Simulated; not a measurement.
Relax this structure to zero stress and force, keeping its symmetry:

```xyz
10
Lattice="4.1441 -2.3784 -0.0094 4.1441 2.3784 -0.0094 -2.7713 0.0000 4.4439" Properties=species:S:1:pos:R:3 pbc="T T T"
Fe    3.4392    1.1890    2.3730
Fe    0.6922    1.1890    4.2741
Fe    2.0778   -1.1890    2.0521
Fe    4.8248   -1.1890    0.1510
O     3.4513   -0.3041    1.1016
O     2.0657    0.3041    3.3235
O     6.2998   -0.4445    1.0843
O     0.6028   -0.4445    1.1189
O    -0.7828    0.4445    3.3408
O     4.9142    0.4445    3.3063
```

Method: DFT PBE, scalar-relativistic, plane waves, PAW.

Cutoff 420 eV; k points 10×10×8 on the computed 10-atom cell (Γ-centred); Gaussian smearing, width 0.10 eV; collinear spin from starting moments 0.95 0.95 0.95 0.95 0 0 0 0 0 0 μB.

Q: What does it relax to?

A: The volume doesn't move by more than 0.01 Å³/atom to 8.75 Å³/atom, and the energy changes by under 0.1 meV/atom. The cell ends with a moment of 4.00 μB (only this magnetic start was tried). Final structure:
```cif
data_structure
_symmetry_space_group_name_H-M 'C2/c'
_symmetry_Int_Tables_number 15
_cell_length_a 8.3246
_cell_length_b 4.7367
_cell_length_c 5.2492
_cell_angle_alpha 90.000
_cell_angle_beta 122.294
_cell_angle_gamma 90.000
_cell_volume 174.97
loop_
_atom_site_label
_atom_site_type_symbol
_atom_site_symmetry_multiplicity
_atom_site_Wyckoff_symbol
_atom_site_fract_x
_atom_site_fract_y
_atom_site_fract_z
_atom_site_occupancy
Fe1 Fe 8 f 0.09349 0.75002 0.53634 1
O1 O 4 e 0.00000 0.43527 0.25000 1
O2 O 8 f 0.84229 0.90645 0.24524 1
```

Moments started parallel, and an antiferromagnetic order may lie lower.

Time and hardware: a run of the PBE cell relaxation behind this (10 atoms in its input) needed 18 min (wall time) on 2 threads of Arm Neoverse V1, with a peak memory of 1.7 GiB. Launch command: `dft run input.yaml --threads 2 --pin off --max-ram 5120MiB --backend cpu --events-out ev --progress --plain --runs-dir out`. The host was shared with other jobs. The program was a development build.
